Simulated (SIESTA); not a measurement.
# TiSe2 under changes of volume

One of the cells (21.671 Å³/atom); the others are scaled copies at fixed shape and fractional positions:

```
Se Ti
1.0
     3.53600    0.00000    0.00000
    -1.76800    3.06227    0.00000
     0.00000    0.00000    6.00400
Se Ti
2 1
Cartesian
  1.7680 1.0208 4.4718
  0.0000 2.0415 1.5322
  0.0000 0.0000 0.0000
```

- Program: SIESTA 5.4.2
- Functional: LDA
- Potentials or basis: PseudoDojo 0.4 standard (LDA files)
- Basis: DZP (energy shift 0.002 Ry)
- Grid cutoff: 800 Ry
- Energy shift: 0.002 Ry
- k mesh: 9 × 9 × 5
- Occupations: fermi-dirac, width 0.05 eV
- Spin: no spin polarisation

| volume (Å³/atom) | energy over the lowest point (meV/atom) | pressure (GPa) | largest force (eV/Å) |
| --- | --- | --- | --- |
| 20.371 | 13.88 | 4.8 | 0.760 |
| 20.804 | ? | ? | ? |
| 21.237 | 0.00 | 0.5 | 0.269 |
| 21.671 | 1.05 | -1.3 | 0.048 |
| 22.104 | 6.81 | -2.9 | 0.155 |
| 22.538 | 16.81 | -4.4 | 0.342 |
| 22.971 | 30.60 | -5.8 | 0.518 |

What does the run at 20.804 Å³/atom give?

Energy over the lowest point 4.10 meV/atom; pressure 2.5 GPa; largest force 0.505 eV/Å.

Worked out: A Birch-Murnaghan fit of order 3 (a polynomial in V^(-2/3)) to the other rows has its minimum at 21.36 Å³/atom with B0 = V·E''(V) = 91 GPa and B' = 3.9 at fixed shape and positions, which overstates the stiffness. It gives 4.08 meV/atom at 20.804 Å³/atom, against the run's 4.10, and -dE/dV = 2.5 GPa, against 2.5.

Energies are extrapolated to zero smearing.

Caveats: semicore shells carry a single zeta, which can move pressures by several GPa and volumes by a few percent; the basis of atomic orbitals isn't converged, which shifts pressures, moduli and gaps.

Timing: 7 timed runs behind this (LDA single point; inputs of 3 atoms) took 65 to 73 s of wall time each (median 68 s), on one thread of Arm Neoverse V1. Launch command of the longest: `siesta TiSe2.fdf > TiSe2.out 2>&1`. The hosts were shared, so the times are rough.
